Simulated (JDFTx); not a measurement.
CaF2 (Fluorite):

```
CELL_PARAMETERS angstrom
0.00000 2.73100 2.73100
2.73100 0.00000 2.73100
2.73100 2.73100 0.00000
ATOMIC_POSITIONS crystal
Ca 0.00000 0.00000 0.00000
F 0.75000 0.75000 0.75000
F 0.25000 0.25000 0.25000
```

```yaml
Program: JDFTx 1.7.0 (patched build)
Task: relaxation of cell and atoms
Functional: RPBE
Potentials_or_basis: PseudoDojo-SR-PBE-0.5-standard
Cutoff: 1143 eV
Density_cutoff: 9143 eV
k_mesh: 8 × 8 × 8
Occupations: fermi-dirac, width 0.05 eV
Spin: no spin polarisation
```

At the start: pressure 5.9 GPa; volume 13.58 Å³/atom.

Task: Where does the relaxation end?

Result: Over 6 steps the energy falls by 17.7 meV/atom and the volume is 14.61 Å³/atom (+7.6 %); space group Fm-3m (No. 225, to 0.05 Å).

Step by step:
| step | energy change (eV) | largest force (eV/Å) | pressure (GPa) | volume (Å³) |
| --- | --- | --- | --- | --- |
| 1 | 0.0000 | 0.0000 | 5.85 | 40.74 |
| 2 | -0.0158 | 0.0000 | 4.80 | 41.21 |
| 3 | -0.0526 | 0.0000 | 0.44 | 43.55 |
| 4 | -0.0530 | 0.0000 | 0.04 | 43.79 |
| 5 | -0.0530 | 0.0000 | 0.01 | 43.82 |
| 6 | -0.0530 | 0.0000 | 0.00 | 43.82 |

Final structure:
```cif
data_structure
_symmetry_space_group_name_H-M 'P 1'
_symmetry_Int_Tables_number 1
_cell_length_a 3.9574
_cell_length_b 3.9574
_cell_length_c 3.9574
_cell_angle_alpha 60.000
_cell_angle_beta 60.000
_cell_angle_gamma 60.000
_cell_volume 43.82
loop_
_atom_site_label
_atom_site_type_symbol
_atom_site_fract_x
_atom_site_fract_y
_atom_site_fract_z
_atom_site_occupancy
Ca1 Ca 0.00000 0.00000 0.00000 1
F1 F 0.75000 0.75000 0.75000 1
F2 F 0.25000 0.25000 0.25000 1
```

Caveat: the plane waves are those of the starting cell, so after so large a change of volume the result is rough; the potentials were made for another functional, which shifts forces and pressure.

Time and hardware: the RPBE cell relaxation behind this (3 atoms in its input) took 7.7 min of wall time on one thread of Arm Neoverse V1. The command was `jdftx -c 1 -i CaF2.in -o CaF2.out`. The host was shared, so the time is rough.
